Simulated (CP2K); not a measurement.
# Ni (Fm-3m) in CP2K: further runs, part 2 of 2

CP2K 2026.2. The steps go on from the part before.

## (3) Relaxation of cell and atoms, RPBE+D3(BJ), collinear spin, ferromagnetic start

Input file ni_vcrelax.inp:

```
&GLOBAL
  PROJECT ni_vcrelax
  RUN_TYPE CELL_OPT
  PRINT_LEVEL LOW
&END GLOBAL
&FORCE_EVAL
  METHOD QS
  STRESS_TENSOR ANALYTICAL
  &DFT
    BASIS_SET_FILE_NAME BASIS_MOLOPT_UCL
    POTENTIAL_FILE_NAME GTH_POTENTIALS
    UKS T
    MULTIPLICITY 3
    &MGRID
      CUTOFF 600
      REL_CUTOFF 60
      NGRIDS 5
    &END MGRID
    &QS
      METHOD GPW
      EPS_DEFAULT 1.0E-10
      EXTRAPOLATION USE_PREV_P
    &END QS
    &KPOINTS
      SCHEME MONKHORST-PACK 13 13 13
      GAMMA_CENTERED T
    &END KPOINTS
    &SCF
      SCF_GUESS ATOMIC
      EPS_SCF 5.0E-6
      MAX_SCF 150
      ADDED_MOS 11 13
      CHOLESKY OFF
      EPS_EIGVAL 1.0E-7
      &DIAGONALIZATION ON
        ALGORITHM STANDARD
      &END DIAGONALIZATION
      &MIXING ON
        METHOD PULAY_MIXING
        ALPHA 0.4
        BETA 1.5
        NBUFFER 5
      &END MIXING
      &SMEAR ON
        METHOD FERMI_DIRAC
        ELECTRONIC_TEMPERATURE [K] 580.226
      &END SMEAR
    &END SCF
    &XC
      &XC_FUNCTIONAL
        &GGA_X_RPBE
        &END GGA_X_RPBE
        &GGA_C_PBE
        &END GGA_C_PBE
      &END XC_FUNCTIONAL
      &VDW_POTENTIAL
        POTENTIAL_TYPE PAIR_POTENTIAL
        &PAIR_POTENTIAL
          TYPE DFTD3(BJ)
          REFERENCE_FUNCTIONAL RPBE
          PARAMETER_FILE_NAME dftd3.dat
          R_CUTOFF 20
          D3_REFERENCE_CODE T
        &END PAIR_POTENTIAL
      &END VDW_POTENTIAL
    &END XC
    &PRINT
      &KPOINTS ON
      &END KPOINTS
      &MULLIKEN ON
        &EACH
          CELL_OPT 0
        &END EACH
        ADD_LAST NUMERIC
      &END MULLIKEN
      &MO ON
        ENERGIES T
        OCCUPATION_NUMBERS T
        &EACH
          QS_SCF 0
          CELL_OPT 0
        &END EACH
        ADD_LAST NUMERIC
      &END MO
    &END PRINT
  &END DFT
  &SUBSYS
    &CELL
      ABC 2.4572992075 2.4572992075 2.4572992075
      ALPHA_BETA_GAMMA 59.9999999996 60.0000000007 60.0000000011
      PERIODIC XYZ
    &END CELL
    &COORD
      Ni  0.0000000000 0.0000000000 0.0000000000
    &END COORD
    &KIND Ni
      BASIS_SET TZVP-MOLOPT-SR-GTH-q18
      POTENTIAL GTH-PBE-q18
      MAGNETIZATION 1.0
    &END KIND
    &PRINT
      &ATOMIC_COORDINATES ON
      &END ATOMIC_COORDINATES
      &CELL ON
      &END CELL
    &END PRINT
  &END SUBSYS
  &PRINT
    &FORCES ON
    &END FORCES
    &STRESS_TENSOR ON
    &END STRESS_TENSOR
  &END PRINT
&END FORCE_EVAL
&MOTION
  &CELL_OPT
    OPTIMIZER BFGS
    MAX_ITER 40
    MAX_FORCE [eV*angstrom^-1] 0.03
    RMS_FORCE [eV*angstrom^-1] 0.03
    MAX_DR 1.0E-2
    RMS_DR 1.0E-2
    EXTERNAL_PRESSURE [bar] 0.0
    PRESSURE_TOLERANCE [bar] 300
    KEEP_SPACE_GROUP T
  &END CELL_OPT
  &PRINT
    &TRAJECTORY ON
    &END TRAJECTORY
    &CELL ON
    &END CELL
    &FORCES ON
    &END FORCES
    &STRESS ON
    &END STRESS
    &RESTART OFF
    &END RESTART
    &RESTART_HISTORY OFF
    &END RESTART_HISTORY
  &END PRINT
&END MOTION
```

Potentials or basis: GTH_POTENTIALS Ni GTH-PBE-q18; TZVP-MOLOPT-SR-GTH basis.

Launch:

```bash
$ OMP_NUM_THREADS=1 cp2k.psmp -i ni_vcrelax.inp -o ni_vcrelax.out
```

ni_vcrelax.out:

```text

 CP2K| version string:                                       CP2K version 2026.2
 CP2K| Input file name                                            ni_vcrelax.inp

 GLOBAL| Force Environment number                                              1
 GLOBAL| Basis set file name                                    BASIS_MOLOPT_UCL
 GLOBAL| Potential file name                                      GTH_POTENTIALS
 GLOBAL| MM Potential file name                                     MM_POTENTIAL
 GLOBAL| Coordinate file name                                      __STD_INPUT__
 GLOBAL| Method name                                                        CP2K
 GLOBAL| Project name                                                 ni_vcrelax
 GLOBAL| Run type                                                       CELL_OPT
 GLOBAL| FFT library                                                       FFTW3
 GLOBAL| Diagonalization library                                       ScaLAPACK
 GLOBAL| Cholesky decomposition library                                ScaLAPACK
 GLOBAL| DGEMM library                                                      BLAS
 GLOBAL| Direct generalized diagonalization requested                          F
 GLOBAL| Matrix multiplication library                                 ScaLAPACK
 GLOBAL| Global print level                                                  LOW
 GLOBAL| Total number of message passing processes                             1
 GLOBAL| Number of threads for this process                                    1
 GLOBAL| CPU model name                                                  UNKNOWN

 CELL| Volume [angstrom^3]:                                            10.492020
[... 852 lines left out ...]

 *******************************************************************************
 ***                    GEOMETRY OPTIMIZATION COMPLETED                      ***
 *******************************************************************************

 write_final_structure: Optimization converged, writing XYZ file gladly:
  ni_vcrelax-FINAL-1_4.xyz

 write_final_structure: Optimization converged, writing CIF file gladly:
  ni_vcrelax-FINAL-1_4.cif

 write_final_structure: Done!

                    Reevaluating energy at the minimum

 CELL| Volume [angstrom^3]:                                             9.613253
 CELL| Vector a [angstrom]:       2.402     0.000     0.000   |a| =     2.402058
 CELL| Vector b [angstrom]:       1.229     2.064     0.000   |b| =     2.402246
 CELL| Vector c [angstrom]:       1.229     0.709     1.939   |c| =     2.402336
 CELL| Angle (b,c), alpha [degree]:                                    58.983749
 CELL| Angle (a,c), beta  [degree]:                                    59.241513
 CELL| Angle (a,b), gamma [degree]:                                    59.240233
 CELL| Numerically orthorhombic:                                              NO
 CELL| Periodicity                                                           XYZ
[... 416 lines left out ...]
 MO|     20               2.855008              77.688717               0.000000
 MO|     21               2.934326              79.847083               0.000000
 MO| Sum:                                                               6.294797
 MO| E(Fermi):            0.563498 a.u.         15.333567 eV

 [... the levels of further k-points ...]

  Integrated spin density:                                          0.6300716021
  Integrated absolute spin density:                                 0.7178169320

 !-----------------------------------------------------------------------------!
                     Mulliken Population Analysis

 #  Atom  Element  Kind  Atomic population (alpha,beta) Net charge  Spin moment
       1     Ni       1         9.315036     8.684964     0.000000     0.630072
 # Total charge and spin        9.315036     8.684964     0.000000     0.630072

 !-----------------------------------------------------------------------------!

 ENERGY| Total FORCE_EVAL ( QS ) energy [hartree]           -169.446032198634555
```

Results:

```
Free energy               : -4610.8610 eV
Energy gained by relaxing : 51.3 meV/atom
Ionic steps               : 6
Pressure after relaxing   : -0.1 GPa
Net moment                : 0.63 μB per cell
Absolute moment           : 0.72 μB per cell
Site moments              : Ni +0.63 μB
```

Stress tensor (GPa, compression positive):
```
-3.51 -3.04 -2.12
-3.04  0.90 -1.95
-2.12 -1.95  2.31
```

The path:
| step | energy change (eV) | largest force (eV/Å) | volume (Å³) |
| --- | --- | --- | --- |
| 1 | 0.0000 | 0.0000 | 10.49 |
| 2 | -0.0110 | 0.0000 | 10.40 |
| 3 | -0.0482 | 0.0000 | 9.47 |
| 4 | -0.0515 | 0.0000 | 9.64 |
| 5 | -0.0513 | 0.0000 | 9.61 |
| 6 | -0.0513 | 0.0000 | 9.61 |

Caveat: more than 0.5 GPa of stress was left at the end, so the final cell isn't listed; the potentials were made for another functional, which shifts forces and pressure; the basis of atomic orbitals isn't converged, which shifts pressures, moduli and gaps.
